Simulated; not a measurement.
## H4OF2 — ¹⁷O NMR of the central transition

Cell: an entry of the Crystallography Open Database (COD) whose atoms were relaxed with PBE, the cell held.

Space group P2_1/c (No. 14); a = 3.4710, b = 6.0090, c = 11.3700 Å, β = 96.80°.

| site | Wyckoff | site symmetry | x | y | z |
| --- | --- | --- | --- | --- | --- |
| H1 | 4e | 1 | 0.0789 | 0.3511 | 0.3851 |
| H5 | 4e | 1 | 0.2669 | 0.3059 | 0.0555 |
| H9 | 4e | 1 | 0.3323 | 0.3970 | 0.1972 |
| H13 | 4e | 1 | 0.5969 | 0.1845 | 0.1543 |
| O | 4e | 1 | 0.4618 | 0.3324 | 0.1278 |
| F21 | 4e | 1 | 0.1951 | 0.4868 | 0.3038 |
| F25 | 4e | 1 | 0.9774 | 0.2508 | 0.4474 |

One atom of each set is listed.

Level of theory: DFT, PBE, plane waves and PAW, scalar-relativistic, 420 eV cutoff, Γ-centred 6×4×2 k-points, Fermi–Dirac smearing 0.02 eV.

¹⁷O has I = 5/2 and Q = -25.58 mb (Pyykkö 2018); at 16.4 T its Larmor frequency is ν₀ = 94.7 MHz. Only the quadrupole interaction is simulated: positions count from each site's isotropic chemical shift, and J coupling is left out, as are shift anisotropy and dipolar coupling, which fast spinning averages.

**Question.** Simulate the second-order pattern (fast magic-angle spinning, Gaussian broadening 0.4 kHz) of site O (3 H at 1.01–1.03 Å).

**Answer.** The calculation gives C_Q = 8.02 MHz and η = 0.10, so ν_Q = 1.20 MHz and the centre of gravity lies at -43.2 ppm (-4.09 kHz).

(offset (kHz), height): (-10.579, 0), (-10.149, 4), (-9.718, 7), (-9.288, 7), (-8.857, 7), (-8.427, 8), (-7.997, 8), (-7.566, 8), (-7.136, 9), (-6.705, 32), (-6.275, 85), (-5.844, 78), (-5.414, 59), (-4.983, 52), (-4.553, 50), (-4.122, 49), (-3.692, 50), (-3.261, 53), (-2.831, 58), (-2.400, 69), (-1.970, 100), (-1.539, 99), (-1.109, 31), (-0.678, 1)

At O V_zz stands upright on the plane through its three neighbours (within 2°).

The relaxation (9 steps) took 3.8 min of wall time (3.8 min of CPU time) and 0.66 GiB at its peak, on 1 thread of Arm Neoverse V1 (aarch64; 8 cores open to the job, memory cap 3.0 GiB, no GPU), a shared host with a load of 0.7 a core.
